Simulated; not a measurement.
What does this script print? It uses the program's Python interface.

Script `bands_rb2sif6.py`:
```python
"""Bands of Rb2SiF6 along a path through the zone."""

import warnings

import dft as az
import numpy as np

warnings.simplefilter("ignore", az.DeckWarning)

xtal = (
    az.Lattice.of((0.0, 4.176642, 4.176642), (4.176642, 0.0, 4.176642), (4.176642, 4.176642, 0.0))
    .atom("Rb", (0.75, 0.75, 0.75))
    .atom("Rb", (0.25, 0.25, 0.25))
    .atom("Si", (0.0, 0.0, 0.0))
    .atom("F", (0.796226, 0.203774, 0.796226))
    .atom("F", (0.203774, 0.203774, 0.796226))
    .atom("F", (0.796226, 0.796226, 0.203774))
    .atom("F", (0.203774, 0.796226, 0.203774))
    .atom("F", (0.203774, 0.796226, 0.796226))
    .atom("F", (0.796226, 0.203774, 0.203774))
)

# vertices of the path, as fractions of the reciprocal vectors
path = [
    ("K", (0.375, 0.375, 0.75)),
    ("G", (0.0, 0.0, 0.0)),
    ("L", (0.5, 0.5, 0.5)),
    ("W", (0.5, 0.25, 0.75)),
    ("X", (0.5, 0.0, 0.5)),
]
calculation = xtal.calculation()
calculation = calculation.kpoints(4, 4, 4)
calculation = calculation.pseudopotentials("paw")
calculation = calculation.occupations("fixed")
calculation = calculation.functional(az.Functional.PBESOL)
calculation = calculation.band_structure([point for _, point in path], intervals=8)
calculation = calculation.scf(extra_bands=10)
res = calculation.run(threads=1)
r = res.report

for key in ("converged", "n_iterations", "n_electrons", "n_kpoints", "n_pw", "n_symmetry_ops", "free_energy_ev", "fermi_energy_ev"):
    print(f"{key:18s} {r[key]}")

bands = res.band_structure()
fermi = bands.fermi_energy_ev
print(f"zero of the bands: {fermi:.3f} eV, the Fermi level found on the SCF mesh")
levels = bands.channels[0].eigenvalues_ev - fermi
filled = round(r["n_electrons"]) // 2
valence, conduction = levels[:, filled - 1], levels[:, filled]
print("k (fractions)              top valence  bottom conduction (eV)")
for k, lo, hi in zip(bands.kpoints_frac, valence, conduction):
    print(f"{k[0]:7.3f} {k[1]:7.3f} {k[2]:7.3f} {lo:12.3f} {hi:13.3f}")
print(f"on this path: least direct gap {np.min(conduction - valence):.3f} eV, least gap {conduction.min() - valence.max():.3f} eV")
```

```console
$ python bands_rb2sif6.py
converged          True
n_iterations       6
n_electrons        64.0
n_kpoints          8
n_pw               2741
n_symmetry_ops     48
free_energy_ev     -11870.103273038752
fermi_energy_ev    0.9303847139869524
zero of the bands: 0.930 eV, the Fermi level found on the SCF mesh
k (fractions)              top valence  bottom conduction (eV)
  0.375   0.375   0.750       -0.046        10.000
  0.328   0.328   0.656       -0.064         9.749
  0.281   0.281   0.562       -0.075         9.316
  0.234   0.234   0.469       -0.065         8.838
  0.188   0.188   0.375       -0.043         8.377
  0.141   0.141   0.281       -0.025         7.970
  0.094   0.094   0.188       -0.012         7.648
  0.047   0.047   0.094       -0.003         7.442
  0.000   0.000   0.000        0.000         7.370
  0.062   0.062   0.062       -0.003         7.418
  0.125   0.125   0.125       -0.009         7.558
  0.188   0.188   0.188       -0.020         7.780
  0.250   0.250   0.250       -0.032         8.069
  0.312   0.312   0.312       -0.045         8.407
  0.375   0.375   0.375       -0.056         8.775
  0.438   0.438   0.438       -0.064         9.146
  0.500   0.500   0.500       -0.066         9.426
  0.500   0.469   0.531       -0.067         9.444
  0.500   0.438   0.562       -0.070         9.497
  0.500   0.406   0.594       -0.073         9.580
  0.500   0.375   0.625       -0.076         9.687
  0.500   0.344   0.656       -0.079         9.808
  0.500   0.312   0.688       -0.081         9.932
  0.500   0.281   0.719       -0.082        10.042
  0.500   0.250   0.750       -0.082        10.096
  0.500   0.219   0.719       -0.069        10.092
  0.500   0.188   0.688       -0.055        10.081
  0.500   0.156   0.656       -0.043        10.064
  0.500   0.125   0.625       -0.033         9.976
  0.500   0.094   0.594       -0.025         9.901
  0.500   0.063   0.562       -0.018         9.844
  0.500   0.031   0.531       -0.015         9.809
  0.500   0.000   0.500       -0.013         9.797
on this path: least direct gap 7.370 eV, least gap 7.370 eV
```

Caveats:
- Absolute energies stand on the zero of these potentials, so only differences at equal settings mean something. A total without «per atom» is that of the cell as typed.
- Semilocal gaps usually lie well under measured ones.
- The Fermi level of a run with fixed occupations marks the highest occupied state on its mesh, not mid-gap.
- The zero of the levels is a convention of the potentials, so an absolute Fermi energy is no work function.
- The structure comes from a database of computed cells and needn't be a stable or known phase.
- Levels are Kohn-Sham eigenvalues on this mesh, without spin-orbit coupling.
- Wall time of the script: 8.7 s on 1 thread of Arm Neoverse V1, with other jobs on the host, peak memory 0.43 GiB.

(Lines on the test bed's own set-up are left out of the output.)
